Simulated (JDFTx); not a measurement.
Runs of JDFTx 1.7.0 (patched build) on CSO. Symmetry: R3m, No. 160, trigonal system. The conventional cell has a = 6.588 Å, b = 6.588 Å, c = 6.071 Å, α = 90.00°, β = 90.00°, γ = 120.00°. S (site symmetry 3m) is surrounded by 1 C at 1.56 Å. O (site symmetry 3m) has 1 C at 1.18 Å as nearest neighbours. C (site symmetry 3m) is surrounded by 1 O at 1.18 Å. The cell comes from a database or a generator and needn't be the stable form of this composition.

```tsv
task	level	potentials or basis	cell	k mesh	cutoff (eV)	further solve for the empty bands	gap on the mesh (eV)	pressure (GPa)	relaxed volume (Å³/atom)	largest force (eV/Å)
relaxation of cell and atoms	PBEsol	PseudoDojo-SR-PBEsol-0.4.1-standard with smoothed tails	relaxed	7 × 7 × 7	1143	no	4.92	-0.1	25.32	0.02
single point	PBEsol	PseudoDojo-SR-PBEsol-0.4.1-standard with smoothed tails	atoms moved at random, drawn with an rms of 0.05 Å	7 × 7 × 7	1143	yes	4.66	-2.2	-	1.52
relaxation of cell and atoms	r2SCAN	SG15-PBE-1.2 with smoothed tails	relaxed	4 × 4 × 4	1361	no	5.36	-0.1	23.17	-
single point	PBEsol	PseudoDojo-SR-PBEsol-0.4.1-standard with smoothed tails	as given	7 × 7 × 7	1143	yes	4.90	(b)	-	(a)
```

Alike in all rows: no spin polarisation; smearing fermi-dirac 0.05 eV.

Question: Estimate the missing entries.

Answer: (a) 1.05; (b) -0.7.

Caveats: an odd mesh through Γ misses points on the zone boundary, where band edges often lie (some runs); meta-GGA forces are noisy on this grid (some runs); the plane waves are those of the starting cell, so after so large a change of volume the result is rough (some runs); the potentials were made for another functional, which shifts forces and pressure (some runs); forces of over 1 eV/Å show positions far from the minimum, so gaps and moduli don't describe the material at rest (some runs).

Wall times with 3 atoms in the input: PBEsol cell relaxation, 7.4 min on 2 threads; PBEsol single point (2 runs), 3.7 to 14 min each on one thread; r2SCAN cell relaxation, 29 min on 2 threads. They ran on Arm Neoverse V2. Launch command of the longest: `jdftx -c 2 -i CSO.in -o CSO.out`. This isn't a like-for-like benchmark. The hosts were shared with other jobs.
